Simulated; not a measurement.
Crystal: CaSi2.

```
Ca Si
1.0
     3.85000    0.00000    0.00000
    -1.92500    3.33420    0.00000
     0.00000    0.00000    5.20000
Ca Si
1 2
Direct
  0.00000 0.00000 0.00000
  0.66667 0.33333 0.60000
  0.33333 0.66667 0.40000
```

Measurements of this composition are mostly on another form, of space group No. 166.

| Property | Result |
| --- | --- |
| Program | unnamed code |
| Task | relaxation of cell and atoms |
| Functional | revPBE |
| Potentials or basis | built-in PAW |
| Cutoff | 420 eV (not typed: the program's choice for these potentials) |
| k mesh | 8 × 8 × 5 |
| Occupations | fermi-dirac, width 0.05 eV |
| Spin | no spin polarisation |

At the start: volume 22.25 Å³/atom.

**Question.** Where does the relaxation end?

**Answer.** It ends after 6 steps and the volume is 22.05 Å³/atom (-0.9 %); space group P-3m1 (No. 164, to 0.05 Å).

Step by step:
```tsv
step	energy change (eV)	largest force (eV/Å)	volume (Å³)
1	0.0000	0.8740	66.75
2	-0.0706	0.1080	68.57
3	-0.0948	0.0132	66.95
4	-0.0965	0.0175	66.26
5	-0.0966	0.0005	66.14
6	-0.0966	0.0005	66.14
```

Final structure:
```
Ca Si
1.0
     3.91333    0.00000    0.00000
    -1.95667    3.38905    0.00000
     0.00000    0.00000    4.98733
Ca Si
1 2
Direct
  0.00000 0.00000 0.00000
  0.66667 0.33333 0.58518
  0.33333 0.66667 0.41482
```

Caveat: the plane-wave basis is chosen anew once the cell has moved, so the energies of steps on either side of that aren't comparable; the PAW data sets come from PBE, with cores solved anew for the run's functional, which leaves a small shift of forces and pressure.

Run time: the revPBE cell relaxation behind this (3 atoms in its input) needed 4.3 s of wall time on 2 threads of Intel Xeon Platinum 8488C (Sapphire Rapids), with a peak memory of 0.42 GiB. The command was `dft run input.yaml --threads 2 --pin off --max-ram 5632MiB --backend cpu --events-out ev --progress --plain --runs-dir out`. The host was shared, and the program was a development build.
